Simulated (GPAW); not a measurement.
A run of GPAW 26.7.0 is set up as follows.

File run.py:

```python
from ase import Atoms
from ase.filters import FrechetCellFilter
from ase.io import write
from ase.optimize import FIRE
from gpaw import GPAW, PW, setup_paths

setup_paths.insert(0, '.')

atoms = Atoms(['In', 'As'],
              cell=[[0.0, 3.018, 3.018],
                    [3.018, 0.0, 3.018],
                    [3.018, 3.018, 0.0]],
              scaled_positions=[[0.0, 0.0, 0.0],
                                [0.75, 0.75, 0.75]],
              pbc=True)

calc = GPAW(mode=PW(600),
            xc='BLYP',
            kpts={'size': (8, 8, 8), 'gamma': True},
            occupations={'name': 'fermi-dirac', 'width': 0.05},
            nbands=18,
            convergence={'density': 1e-05, 'forces': 0.0001},
            eigensolver='davidson',
            maxiter=150,
            txt='gpaw.txt')
atoms.calc = calc
opt = FIRE(FrechetCellFilter(atoms), trajectory='relax.traj', logfile='-')
done = opt.run(fmax=0.05, steps=40)
calc.write('gs.gpw')
write('result.traj', atoms)
print('Converged:', done)
print('Cell:', atoms.cell.cellpar().round(4))
print('Volume:', round(atoms.get_volume(), 4))
print(atoms.get_scaled_positions().round(5))
```

Potentials or basis: PAW data sets generated in the run's folder for this functional, pw.

Launch:

```bash
$ gpaw-setup -f BLYP As In
$ OMP_NUM_THREADS=1 python run.py
```

(1) What does it give for the relaxed cell?

(2) Estimate the relaxed volume.

(3) Predict the band gap on the k mesh.

Results:

(1) a = 4.465 Å, b = 4.465 Å, c = 4.465 Å, α = 60.00°, β = 60.00°, γ = 60.00°.

(2) 31.46 Å³/atom.

(3) none (metal or under the smearing width).

Caveat: the real-space grid changes only in steps as the cell moves; the volume moved by +14 % from the deposited cell, more than functionals usually miss; this crystal is a semiconductor, whose small gap the functional closes, so the metal is an error of the method.

Run time: the BLYP cell relaxation behind this (2 atoms in its input) took 5.2 min of wall time on one thread of Arm Neoverse N1. The host was shared, so the time is rough.
